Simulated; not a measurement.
EuZn2Sb2

The computed numbers are results of PBE+U (U_eff = 6 eV on Eu 4f), scalar-relativistic (collinear spin) in a plane-wave PAW code at 420 eV, Γ-centred 6×6×4 mesh, 0.05 eV Gaussian smearing; PAW files: the program's generated set soft_2.

```xyz
5
Lattice="4.5591 0.0000 0.0000 -2.2796 3.9483 0.0000 0.0000 0.0000 7.5915" Properties=species:S:1:pos:R:3 pbc="T T T"
Eu    0.0000    0.0000    0.0000
Sb    2.2796    1.3161    5.5655
Sb    0.0000    2.6322    2.0260
Zn    2.2796    1.3161    2.7573
Zn    0.0000    2.6322    4.8342
```

The chain of runs began from a structure of the Materials Project database, expanded in volume; all values here are this work's own. Such entries can be computed or ordered models and not known phases.

Magnetic state: ferromagnetic, site spin moments Eu 6.94 μB.

Cell and atoms are those of this level's equilibrium.

Path: Γ–M–K–Γ–A–L–H–A | L–M | H–K, with Γ = (0.000, 0.000, 0.000), M = (0.500, 0.000, 0.000), K = (0.333, 0.333, 0.000), A = (0.000, 0.000, 0.500), L = (0.500, 0.000, 0.500), H = (0.333, 0.333, 0.500) in reciprocal vectors of the calculation's cell.

Levels between -6 and 6 eV from the Fermi level at the path's named points:
| point | spin | below E_F (eV) | above E_F (eV) |
| --- | --- | --- | --- |
| Γ | up | -4.65 -2.34 -2.28 -2.28 -2.23 -2.19 -2.19 -2.13 -1.26 -1.26 -0.21 | 0.38 0.38 0.54 1.07 1.64 2.07 2.07 2.81 2.81 3.71 3.71 5.00 5.37 |
| Γ | down | -4.55 -1.18 -1.18 -0.26 | 0.20 0.20 0.33 1.21 2.06 2.53 2.53 3.42 3.42 3.70 3.70 5.26 5.36 |
| M | up | -5.15 -4.36 -2.51 -2.48 -2.21 -2.21 -2.19 -2.17 -2.16 -2.07 -1.98 -1.69 -1.36 | 0.19 2.22 2.52 3.84 4.01 4.13 4.61 4.88 4.91 5.60 5.97 |
| M | down | -5.13 -4.29 -2.34 -2.01 -1.84 -1.27 | 0.39 2.59 2.61 4.29 4.79 4.95 4.96 4.98 5.43 |
| K | up | -4.75 -4.75 -3.75 -2.21 -2.21 -2.19 -2.19 -2.19 -2.19 -2.17 -1.94 -1.94 -1.87 | 2.42 2.52 2.52 3.28 3.28 3.39 5.72 5.72 5.98 5.98 |
| K | down | -4.72 -4.72 -3.66 -1.87 -1.87 -1.82 | 2.69 2.87 2.87 3.75 3.75 4.11 5.89 5.89 |
| A | up | -3.57 -2.31 -2.31 -2.26 -2.19 -2.19 -2.13 -2.02 -2.02 -0.74 -0.74 -0.51 -0.51 -0.20 | 1.55 2.03 2.03 3.09 3.87 3.87 4.16 4.16 4.79 5.55 5.55 5.55 |
| A | down | -3.39 -1.84 -0.69 -0.69 -0.60 -0.60 -0.18 | 1.52 2.49 2.49 3.73 4.17 4.17 4.43 4.43 4.99 5.42 6.00 6.00 |
| L | up | -5.00 -4.89 -2.33 -2.29 -2.28 -2.27 -2.21 -2.21 -2.17 -2.17 -2.15 -0.76 -0.60 | 0.67 1.15 1.56 2.22 3.20 4.10 4.17 5.48 |
| L | down | -4.96 -4.84 -2.24 -2.20 -0.89 -0.70 | 1.06 1.15 1.82 2.33 3.74 5.11 5.13 |
| H | up | -4.83 -4.83 -3.24 -2.79 -2.29 -2.29 -2.19 -2.18 -2.18 -2.15 -2.12 -1.44 -1.44 | 1.55 1.55 3.17 3.89 3.89 4.48 4.87 4.87 5.05 5.91 5.91 |
| H | down | -4.78 -4.78 -3.19 -2.59 -1.48 -1.48 | 1.85 1.85 3.83 4.11 4.11 4.53 5.34 5.34 5.54 |

**Question.** By these bands, is it a metal or an insulator, and if it has a gap, where are the band edges on this path?

**Answer.** A metal: bands cross the Fermi level.

Formal charges Eu²⁺, Sb³⁻, Zn²⁺ leave Eu²⁺ with an open 4f⁷ shell. The run still finds no gap: within 0.1 eV of the Fermi level the projected states are 74 % Sb 5p.

Spin–orbit coupling, which matters for such heavy elements, is left out. The run wasn't fully tested for a lower electronic state. Site moments are of spin, integrated over atomic spheres. No antiparallel order was tried.

Timing: the run behind this (5 atoms in its input, 3 SCF iterations) needed 57 s on 4 threads of Arm Neoverse V1, with a peak memory of 1.6 GiB. Command: `dft run input.yaml --threads 4 --pin off --max-ram 7168MiB --backend cpu --events-out ev --progress --plain --runs-dir out`. The host was shared with other jobs. The program was a development build.
